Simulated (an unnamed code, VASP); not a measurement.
**One calculation of RbCl, two programs**

Contents of INCAR:

```
PREC     = Accurate       # precision mode
ENCUT    = 600            # plane-wave cutoff, eV
EDIFF    = 1E-7           # SCF threshold, eV
ISMEAR   = 0              # smearing method
SIGMA    = 0.02           # smearing width, eV
LREAL    = False          # projectors in reciprocal space
LASPH    = True           # aspherical terms in the spheres
NELM     = 100            # most SCF steps
ALGO     = Normal         # electronic algorithm
ISIF     = 3              # what is computed and relaxed
LWAVE    = False          # write WAVECAR
LCHARG   = False          # write CHGCAR
GGA      = PE             # functional
IBRION   = 2              # ionic algorithm
NSW      = 100            # ionic steps
EDIFFG   = -0.005         # ionic threshold
```

The input KPOINTS:

```
Automatic mesh
0
Gamma
  6 6 6
```

File POSCAR:

```
RbCl
1.0
    3.9359705100      0.0000000000      0.0000000000
    0.0000000000      3.9359705100      0.0000000000
    0.0000000000      0.0000000000      3.9359705100
Rb Cl
1 1
Direct
    0.0000000000      0.0000000000      0.0000000000
    0.5000000000      0.5000000000      0.5000000000
```

Input for the unnamed code:

```yaml
crystal:
  lattice:
    - [3.93597051, 0.0, 0.0]
    - [0.0, 3.93597051, 0.0]
    - [0.0, 0.0, 3.93597051]
  atoms:
    - { symbol: Rb, position: [0.0, 0.0, 0.0] }
    - { symbol: Cl, position: [0.5, 0.5, 0.5] }
basis:
  ecutwfc: 420
kpoints:
  mp_grid: { grid: [6, 6, 6] }
hamiltonian:
  xc: pbe
scf:
  occupations: { method: gaussian, width: 0.02 }
output:
  forces: true
  stress: true
  eigenvalues: true
  write_density: true
  write_potential: true
  elf: true
  volumetric_format: npy
relax:
  adjacent_minimum: "off"
  f_tol: 0.005
  max_steps: 80
  cell: { stress_tol: 0.05 }
```

Measurements of this composition are mostly on another form, of space group No. 225.

Alike in both runs: task relaxation of cell and atoms; functional PBE; k mesh 6 × 6 × 6; occupations gaussian, width 0.02 eV; no spin polarisation.

```csv
,VASP,unnamed code
version,VASP 6.6.1,unnamed code
potentials or method,"VASP PAW PBE potentials, release 64 (Rb_sv, Cl)","scalar-relativistic, plane waves, PAW"
plane-wave cutoff (eV),600,420
valence electrons in the cell,16,16
```

|  | VASP | unnamed code | unnamed code less VASP |
| --- | --- | --- | --- |
| gap on the k mesh at the Fermi level, each at its own relaxed structure (eV) | 4.75 | 4.77 | +0.020 |
| relaxed volume (Å³/atom) | 32.11 | 31.96 | -0.143 |
| relaxed cell length with the largest relative difference (Å) | 4.004 | 3.998 | -0.0060 |
| energy change over the relaxation (meV/atom) | -5 | -4 | +0.4 |

A k mesh can miss the band edges. Expect the measured gap to be larger: semilocal functionals such as PBE lack the derivative discontinuity.
